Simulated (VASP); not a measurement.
**HfOs: equation of state with r2SCAN**

The system is HfOs.

```
CELL_PARAMETERS angstrom
3.23900 0.00000 0.00000
0.00000 3.23900 0.00000
0.00000 0.00000 3.23900
ATOMIC_POSITIONS crystal
Os 0.50000 0.50000 0.50000
Hf 0.00000 0.00000 0.00000
```

```
Program                : VASP 6.6.1
Task                   : equation of state
Functional             : r2SCAN
Potentials or basis    : VASP PAW PBE potentials, release 64 (Os, Hf_pv)
Cutoff                 : 520 eV
k mesh                 : 8 × 8 × 8
Occupations            : fermi-dirac, width 0.05 eV
Spin                   : no spin polarisation
Further INCAR settings : ALGO = Normal; EDIFF = 1e-07; NBANDS = 16
```

* Equilibrium volume: 16.99 Å³/atom
* Bulk modulus: 239 GPa
* Pressure derivative of the bulk modulus: 4.4

Energy against volume, from the lowest point:
| volume (Å³/atom) | energy (meV/atom) |
| --- | --- |
| 15.971 | 51.34 |
| 16.311 | 21.99 |
| 16.651 | 5.34 |
| 16.990 | 0.00 |
| 17.330 | 4.82 |
| 17.670 | 18.75 |
| 18.010 | 40.89 |

All runs of the series together: 4.6 min on 1 thread of Intel(R) Xeon(R) Platinum 8488C (Sapphire Rapids), on a shared host.

Caveat: the PAW data sets were made with another functional, which shifts forces and pressure a little. The run has no spin-orbit coupling, so splittings on Hf, Os are missing.
